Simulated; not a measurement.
# Al3Ir: one candidate structure, part 2 of 2

Aim: relax Al3Ir from this start, Cu3Au (L1_2) type (Pm-3m, No. 221), and see where it ends.

DFT PBE, scalar-relativistic, plane waves, PAW.

## (4) Full relaxation (candidate A)

Contents of input.yaml:

```yaml
crystal:
  lattice:
    - [3.8793906977, 0.0, 0.0]
    - [0.0, 3.8793906977, 0.0]
    - [0.0, 0.0, 3.8793906977]
  atoms:
    - { symbol: Al, position: [0.0, 0.5, 0.5] }
    - { symbol: Al, position: [0.5, 0.0, 0.5] }
    - { symbol: Al, position: [0.5, 0.5, 0.0] }
    - { symbol: Ir, position: [0.0, 0.0, 0.0] }
basis:
  ecutwfc: 420
kpoints:
  mp_grid: { grid: [12, 12, 12] }
hamiltonian:
  xc: pbe
scf:
  occupations: { method: gaussian, width: 0.1 }
output:
  forces: true
  stress: true
  eigenvalues: true
relax:
  adjacent_minimum: "off"
  f_tol: 0.01
  max_steps: 80
  cell: { stress_tol: 0.05 }
```

Run with:

```
dft run input.yaml --threads 1 --pin off --max-ram 2560MiB --backend cpu --events-out ev --progress --plain --runs-dir out
```

What it wrote:

```text
Warning: RAYON_NUM_THREADS=1 ignored (pool sized by the plan → 1); use --threads N
Engine: dft, x86_64-unknown-linux-gnu
Pseudopotentials: kind: paw
Pseudopotential: Al, paw, valence charge 3, recommended cutoff 420 eV (normal), Al.paw
Pseudopotential: Ir, paw, valence charge 17, recommended cutoff 420 eV (normal), Ir.paw
Functional definition: PBE
  parameter kappa = 0.804
  parameter beta = 0.06672455060314922
  exchange = pbe_x(kappa = kappa, mu = beta*pi^2/3)
  correlation = pbe_c(beta = beta)
Crystal: 4 atoms, lattice volume = 58.384 Å³
Basis set: ecut = 420 eV, 1189 PW (Γ), exchange–correlation on 54×54×54 points (8 copies of the dense FFT grid, shifted against one another)
Bands: 17, of which v1, the nominal top of the filled ones, is band 13 counted from 1 (12 counted from 0)
Symmetry: 48 space group operations
Space group: Pm-3m (ITA 221), of the structure as read, at distance tolerance 3.9e-5 Å
k-points: 84 of 1728
Non-local potential: Al, projectors of the file, l = 0: 2, l = 1: 2, l = 2: 1
Non-local potential: Ir, projectors of the file, l = 0: 3, l = 1: 2, l = 2: 2, l = 3: 1
PAW form: soft (Blöchl's): semilocal exchange-correlation on the pseudo side does not see the compensation charge
PAW one-centre angular grid: Al, 110 points (default); XC on 64 Gauss nodes
PAW one-centre angular grid: Ir, 590 points (default); XC on 64 Gauss nodes
Initial density: superposition of atomic densities (neutral atoms: chi_scale 0, normalization atom), corrected by the library's trained network
Initial wavefunctions: pseudopotential atomic-orbital guess
Functional: x = pbe(κ = 0.804, μ = 0.2195149727645171), c = pbe(β = 0.06672455060314922)
SCF iter   1: F=—  HF=-13549.729556 eV  |F-HF|=—  |Δ(HF+E_count)|=         —  Δρ=1.47e-2  dr2=2.50e-1  ethr=1.77e-3  ⟨swp⟩=6.1  Hψ=7785  notcnv=0
preconditioner: auto → Kerker (q_TF=auto, 2.384 Å⁻¹)  [metal: Δε(μ)=0.063 eV  Ē_g=6.769 eV  σ=0.100 eV  W_gap=0.34  n_scr=18 (ndim 8)  ℏωp=20.6 eV  f_vac=0.000  D(μ)=1.29/eV (n_scr^D=6)]
SCF iter   2: F=—  HF=-13549.686572 eV  |F-HF|=—  |Δ(HF+E_count)|=   4.30e-2  Δρ=2.77e-3  dr2=2.24e-3  ethr=9.61e-4  ⟨swp⟩=2.3  Hψ=2605  notcnv=0
SCF iter   3: F=—  HF=-13549.686499 eV  |F-HF|=—  |Δ(HF+E_count)|=   7.32e-5  Δρ=1.38e-3  dr2=6.17e-4  ethr=8.62e-6  ⟨swp⟩=2.7  Hψ=2482  notcnv=0
SCF iter   4: F=—  HF=-13549.686490 eV  |F-HF|=—  |Δ(HF+E_count)|=   8.63e-6  Δρ=1.61e-4  dr2=1.44e-5  ethr=2.37e-6  ⟨swp⟩=3.0  Hψ=2425  notcnv=0
SCF iter   5: F=—  HF=-13549.686400 eV  |F-HF|=—  |Δ(HF+E_count)|=   8.98e-5  Δρ=2.05e-5  dr2=1.89e-7  ethr=5.52e-8  ⟨swp⟩=2.5  Hψ=2201  notcnv=0
SCF iter   6: F=-13549.686400 eV  HF=-13549.686400 eV  |F-HF|=9.64e-9  |Δ(HF+E_count)|=   1.49e-8  Δρ=3.48e-6  dr2=1.27e-8  ethr=3.85e-10  ⟨swp⟩=3.8  Hψ=4542  notcnv=0
SCF 1 converged in 6 iterations: F = -13549.686400 eV  dr2 = 1.27e-8
relax step   1: F+E_penalty+E_count = -13549.68640047 eV  Δ(F+E_penalty+E_count) = +0.000e0 eV  max|allowed force component| = 1.014e-29 eV/Å  Δτ_max = 0.0000 Å  P = -0.682 GPa  Ω = 58.384 Å³  (6 SCF iters, dr2 threshold 1.00e-7 eV, accepted)
Crystal: 4 atoms, lattice volume = 58.020 Å³
Basis set: ecut = 420 eV, 1141 PW (Γ), exchange–correlation on 54×54×54 points (8 copies of the dense FFT grid, shifted against one another)
Initial density: handed on by an earlier stage of this run
Initial wavefunctions: those handed on with the density
iter 1 solved again at ethr=7.54e-7 eV; its pass at ethr=3.10e-3 eV (dr2=1.96e-4 eV) is discarded
SCF iter   1: F=—  HF=-13549.687166 eV  |F-HF|=—  |Δ(HF+E_count)|=         —  Δρ=4.61e-4  dr2=1.98e-4  ethr=7.54e-7  ⟨swp⟩=2.2  Hψ=8098  notcnv=0
preconditioner: auto → Kerker (q_TF=auto, 2.387 Å⁻¹)  [metal: Δε(μ)=0.067 eV  Ē_g=6.871 eV  σ=0.100 eV  W_gap=0.36  n_scr=18 (ndim 8)  ℏωp=20.7 eV  f_vac=0.000  D(μ)=1.19/eV (n_scr^D=6)]
SCF iter   2: F=—  HF=-13549.687031 eV  |F-HF|=—  |Δ(HF+E_count)|=   1.35e-4  Δρ=1.38e-4  dr2=8.76e-6  ethr=7.54e-7  ⟨swp⟩=2.1  Hψ=1925  notcnv=0
SCF iter   3: F=—  HF=-13549.687027 eV  |F-HF|=—  |Δ(HF+E_count)|=   3.29e-6  Δρ=7.96e-5  dr2=2.90e-6  ethr=1.54e-9  ⟨swp⟩=5.0  Hψ=6508  notcnv=0
SCF iter   4: F=—  HF=-13549.687026 eV  |F-HF|=—  |Δ(HF+E_count)|=   1.23e-6  Δρ=3.63e-5  dr2=5.92e-7  ethr=1.12e-8  ⟨swp⟩=1.0  Hψ=1428  notcnv=0
SCF iter   5: F=-13549.687026 eV  HF=-13549.687026 eV  |F-HF|=1.83e-8  |Δ(HF+E_count)|=   3.53e-7  Δρ=7.53e-6  dr2=2.71e-8  ethr=1.54e-9  ⟨swp⟩=3.0  Hψ=3960  notcnv=0
SCF 2 converged in 5 iterations: F = -13549.687026 eV  dr2 = 2.71e-8
relax step   2: F+E_penalty+E_count = -13549.68702580 eV  Δ(F+E_penalty+E_count) = -6.253e-4 eV  max|allowed force component| = 1.575e-30 eV/Å  Δτ_max = 0.0000 Å  P = +0.287 GPa  Ω = 58.020 Å³  energy of the carried Pulay correction = +1.715e-4 eV  (5 SCF iters, dr2 threshold 4.00e-7 eV, accepted)
Crystal: 4 atoms, lattice volume = 58.127 Å³
iter 1 solved again at ethr=6.30e-8 eV; its pass at ethr=3.10e-3 eV (dr2=1.64e-5 eV) is discarded
SCF iter   1: F=—  HF=-13549.687160 eV  |F-HF|=—  |Δ(HF+E_count)|=         —  Δρ=1.35e-4  dr2=1.73e-5  ethr=6.30e-8  ⟨swp⟩=2.1  Hψ=8064  notcnv=0
preconditioner: auto → Kerker (q_TF=auto, 2.386 Å⁻¹)  [metal: Δε(μ)=0.072 eV  Ē_g=6.861 eV  σ=0.100 eV  W_gap=0.38  n_scr=18 (ndim 8)  ℏωp=20.7 eV  f_vac=0.000  D(μ)=1.18/eV (n_scr^D=6)]
SCF iter   2: F=—  HF=-13549.687071 eV  |F-HF|=—  |Δ(HF+E_count)|=   8.98e-5  Δρ=3.71e-5  dr2=6.38e-7  ethr=6.30e-8  ⟨swp⟩=2.2  Hψ=1998  notcnv=0
SCF iter   3: F=-13549.687070 eV  HF=-13549.687070 eV  |F-HF|=1.19e-7  |Δ(HF+E_count)|=   2.37e-7  Δρ=2.09e-5  dr2=1.96e-7  ethr=7.90e-10  ⟨swp⟩=3.9  Hψ=4260  notcnv=0
SCF 3 converged in 3 iterations: F = -13549.687070 eV  dr2 = 1.96e-7
relax step   3: F+E_penalty+E_count = -13549.68707016 eV  Δ(F+E_penalty+E_count) = -4.435e-5 eV  max|allowed force component| = 4.059e-30 eV/Å  Δτ_max = 0.0000 Å  P = -0.001 GPa  Ω = 58.127 Å³  energy of the carried Pulay correction = +1.209e-4 eV  (3 SCF iters, dr2 threshold 2.05e-7 eV, accepted)
Initial wavefunctions: pseudopotential atomic-orbital guess (no wavefunctions were taken with the density)
iter 1 solved again at ethr=4.33e-8 eV; its pass at ethr=3.10e-3 eV (dr2=1.13e-5 eV) is discarded
SCF iter   1: F=—  HF=-13549.687043 eV  |F-HF|=—  |Δ(HF+E_count)|=         —  Δρ=2.18e-5  dr2=1.87e-7  ethr=4.33e-8  ⟨swp⟩=3.0  Hψ=11650  notcnv=0
preconditioner: auto → Kerker (q_TF=auto, 2.386 Å⁻¹)  [metal: Δε(μ)=0.072 eV  Ē_g=6.861 eV  σ=0.100 eV  W_gap=0.38  n_scr=18 (ndim 8)  ℏωp=20.7 eV  f_vac=0.000  D(μ)=1.19/eV (n_scr^D=6)]
SCF iter   2: F=—  HF=-13549.686954 eV  |F-HF|=—  |Δ(HF+E_count)|=   8.87e-5  Δρ=1.41e-5  dr2=9.23e-8  ethr=7.21e-10  ⟨swp⟩=2.0  Hψ=2176  notcnv=0
SCF iter   3: F=—  HF=-13549.686954 eV  |F-HF|=—  |Δ(HF+E_count)|=   3.56e-8  Δρ=4.57e-6  dr2=1.46e-8  ethr=3.55e-10  ⟨swp⟩=2.0  Hψ=2175  notcnv=0
SCF iter   4: F=—  HF=-13549.686954 eV  |F-HF|=—  |Δ(HF+E_count)|=   3.00e-9  Δρ=1.31e-6  dr2=1.00e-9  ethr=5.63e-11  ⟨swp⟩=2.3  Hψ=2023  notcnv=0
SCF iter   5: F=-13549.686954 eV  HF=-13549.686954 eV  |F-HF|=2.00e-11  |Δ(HF+E_count)|=  2.98e-10  Δρ=2.25e-7  dr2=2.61e-11  ethr=1.00e-12  ⟨swp⟩=2.4  Hψ=5141  notcnv=0
SCF 4 converged in 5 iterations: F = -13549.686954 eV  dr2 = 2.61e-11
relax step   4: F+E_penalty+E_count = -13549.68695428 eV  Δ(F+E_penalty+E_count) = +1.159e-4 eV  max|allowed force component| = 7.806e-31 eV/Å  Δτ_max = 0.0000 Å  P = -0.004 GPa  Ω = 58.127 Å³  stress off target by 4.45e-3 GPa  SCF on the basis re-selected at this cell (its energy is not comparable with the rows above)  (5 SCF iters)
basis re-selected at this cell: Δ(F+E_penalty+E_count) = +1.159e-4 eV, ΔP = -0.003 GPa vs the last step (what re-selecting the basis moved, of the pressure what is left beyond the Pulay correction that the steps carried, after the strain that the cell walked since its last selection, with what the two solves' SCF thresholds leave and, on support functions, any second-order correction that the steps lacked; it is no measure of the basis error at this ecutwfc). This SCF's stress stands 4.45e-3 GPa from its target on what of the cell is left free (relax.cell.stress_tol is 5.00e-2 GPa) and its largest allowed force component is 7.81e-31 eV/Å (relax.f_tol is 1.00e-2 eV/Å): within both
SCF converged after 5 iterations
Free energy (F): -13549.686954 eV
Harris-Foulkes:  -13549.686954 eV  (|F-HF|=2.00e-11)
Internal energy: -13549.681025 eV  (E = F + TS)
E sigma→0 (E₀):  -13549.683990 eV
Entropy (-TS):   -0.005929 eV (-1.482 meV/atom)
Fermi energy:    13.246514 eV
--- Per-component energies (eV) ---
  E_band       = -212.019736
  E_kinetic    = 697.683047
  E_local      = -2178.109173  (includes V_loc(G=0)·N_el)
  E_nonlocal   = 102.974626
  E_hartree    = 899.861087
  E_xc         = -389.878928
  E_vxc        = -390.618242  (∫ρ·V_xc dr)
  E_paw        = -10626.012092  (= ΣΔE_a)
  E_vpaw       = -243.672191  (= ΣTr[D̂ρ^β])
  E_aug_tail   = 0.000054  (compensation charges beyond the density's cutoff)
  E_ewald      = -2056.199647
  E_smearing   = -0.005929  (= −TS)
  E_closure    = 0.000000  (closes the sum)
  Σ components = -13549.686954   (vs F -13549.686954, Δ=0.00e0)
--- Forces (eV/Å), atoms counted from 1 ---
  atom   1  Al     0.00000000     0.00000000    -0.00000000
  atom   2  Al     0.00000000    -0.00000000    -0.00000000
  atom   3  Al     0.00000000    -0.00000000     0.00000000
  atom   4  Ir     0.00000000    -0.00000000    -0.00000000
  max |Σ_I F_I| component: 1.24e-30 eV/Å
--- Stress (GPa, compression-positive) ---
       -0.004452       0.000000      -0.000000
        0.000000      -0.004452      -0.000000
       -0.000000      -0.000000      -0.004452
  P = ⅓ Tr σ = -0.0045 GPa (-0.045 kbar)
--- Band table (eV; the first three rows and the last of 84) ---
  k-point 0: bands = ["-78.8178", "-35.7322", "-35.7322", "-35.7322", "1.4484", "8.1992", "8.1992", "10.3726", "10.3726", "10.3726", "10.8148", "10.8148", "10.8148", "12.6621", "16.9287", "16.9287", "19.1418"]
  k-point 1: bands = ["-78.8178", "-35.7327", "-35.7322", "-35.7322", "1.5232", "8.0678", "8.2291", "10.0845", "10.0845", "10.3831", "10.4794", "11.1553", "11.1553", "13.1258", "16.7538", "17.0876", "19.0322"]
  k-point 2: bands = ["-78.8177", "-35.7339", "-35.7321", "-35.7321", "1.7464", "7.5755", "8.3136", "9.7093", "9.7093", "10.1737", "10.4120", "11.6901", "11.6901", "13.8390", "16.3189", "17.5988", "18.4735"]
  k-point 83: bands = ["-78.8176", "-35.7377", "-35.7377", "-35.7377", "6.8695", "6.8695", "6.8695", "7.9152", "9.3797", "9.3797", "9.3797", "10.7728", "11.3606", "11.3606", "14.3979", "14.3979", "14.3979"]
--- Relaxed structure (3 steps of the walk, 3 accepted, 1 SCFs on fresh bases) ---
  F+E_penalty+E_count = -13549.68695428 eV   max|allowed force component| = 7.806e-31 eV/Å   (the final SCF, on the basis selected at the relaxed cell)
  cell:  # Å, volume = 58.1274 Å³
    - [3.873708929542919, 1.4444474582904269e-34, 6.419766481290786e-35]
    - [1.4444474582904269e-34, 3.873708929542919, -4.012354050806742e-36]
    - [9.629649721936178e-35, -4.012354050806742e-36, 3.873708929542919]
  atoms:
    - { symbol: Al, position: [1.7789517749473266e-34, 0.5, 0.5] }
    - { symbol: Al, position: [0.5, -1.0549597735152873e-34, 0.5] }
    - { symbol: Al, position: [0.5, 0.5, -1.4479840028641453e-35] }
    - { symbol: Ir, position: [-2.5236292621346213e-34, 8.481049159632642e-35, -6.205645726560823e-36] }
```

It took 9.1 s on 1 thread of Intel Xeon 6975P-C (Granite Rapids), shared host; peak memory 0.41 GiB.

Step by step:

```
step  energy from step 1 (eV/cell)  largest force component (eV/Å)  pressure (GPa)  volume (Å³)
   1                        0.0000                          0.0000           -0.68        58.38
   2                       -0.0006                          0.0000            0.29        58.02
   3                       -0.0007                          0.0000            0.00        58.13
   4                       -0.0006                          0.0000            0.00        58.13
```

Step 1 is the start. Step 4 repeats the geometry before it on a plane-wave basis chosen anew for that cell, so its energy need not be comparable with the rows above.

|  | before | after | change |
| --- | --- | --- | --- |
| a (Å) | 3.879 | 3.874 | -0.1 % |
| b (Å) | 3.879 | 3.874 | -0.1 % |
| c (Å) | 3.879 | 3.874 | -0.1 % |
| volume (Å³/atom) | 14.60 | 14.53 | -0.4 % |
| shortest distance (Å) | 2.743 | 2.739 | -0.1 % |
| space group (0.01 Å) | Pm-3m | Pm-3m | same |

The run keeps the 48 symmetry operations of the start, so it could not have lowered the symmetry.

## (5) The same system, input altered

Contents of input.yaml:

```yaml
crystal:
  lattice:
    - [3.8737089295, 0.0, 0.0]
    - [0.0, 3.8737089295, 0.0]
    - [0.0, 0.0, 3.8737089295]
  atoms:
    - { symbol: Al, position: [0.0, 0.5, 0.5] }
    - { symbol: Al, position: [0.5, 0.0, 0.5] }
    - { symbol: Al, position: [0.5, 0.5, 0.0] }
    - { symbol: Ir, position: [0.0, 0.0, 0.0] }
basis:
  ecutwfc: 420
kpoints:
  mp_grid: { grid: [12, 12, 12] }
hamiltonian:
  xc: pbe
  pseudopotentials: { kind: nc }
scf:
  occupations: { method: gaussian, width: 0.1 }
  max_iter: 60
output:
  forces: true
  eigenvalues: true
  stress: true
magnetization:
  spin_polarized: true
  spin_orbit: true
```

Run with:

```
dft run input.yaml --threads 1 --pin off --max-ram 2560MiB --backend cpu --events-out ev --progress --plain --runs-dir out
```

What it wrote:

```text
Error: 2 input errors — fix all and re-run
  1. inconsistent input (magnetization.spin_orbit, magnetization.noncollinear): true requires noncollinear: true — spin–orbit coupling acts on 2-spinor wavefunctions; set both flags
  2. inconsistent input (magnetization.spin_orbit, hamiltonian.pseudopotentials.kind): true requires a fully-relativistic hamiltonian.pseudopotentials.kind (nc_fr or paw_fr), or kind: all_electron without datasets and paw, which then solves Dirac's equation on LAPW. paw_fr resolves this project's PAW files (source: dft) by j as it reads them
```

Run time: 0.02 s. Hardware: 1 thread of Intel Xeon 6975P-C (Granite Rapids), shared host; peak memory 0.037 GiB.

## (6) Reading the log

Nothing was computed: the input was turned down at the start. The line that matters: «2 input errors — fix all and re-run 1. inconsistent input (magnetization.spin_orbit, magnetization.noncollinear): true requires noncollinear: true — spin–orbit coupling acts on 2-spinor wavefunctions; set both flags»

In the input, magnetization.spin_orbit is true. Spin-orbit coupling was asked of a set-up that can't carry it.

Fix: delete magnetization.spin_orbit (the default then holds).

## (7) Results

What follows sums up all 2 parts.

Formation energies count from the elements, computed with the same settings in runs not shown here.

Rows marked E are candidates relaxed earlier by the same steps.

```
candidate                                                                start  space group at the end  atoms  volume (Å³/atom)  energy above the lowest (meV/atom)  gap on the mesh (eV)  formation energy (eV/atom)
       E1  structure listed in a database for this formula (P6_3/mmc, No. 194)                P6_3/mmc      8             15.59                                 0.0                  0.00                      -0.650
        A                                   Cu3Au (L1_2) type (Pm-3m, No. 221)                   Pm-3m      4             14.53                               185.2                  0.00                      -0.465
       E2                                            AlF3 type (R-3c, No. 167)                    R-3m      4             27.00                               356.0                  0.13                      -0.294
```

**Reading.** E1 (P6_3/mmc) is lowest, 185 meV/atom under A. Other structures, not tried here, may lie lower. With -0.65 eV/atom the lowest lies under the elements, which doesn't yet make it stable against other compounds of them. The runs treat Ir without spin-orbit coupling.
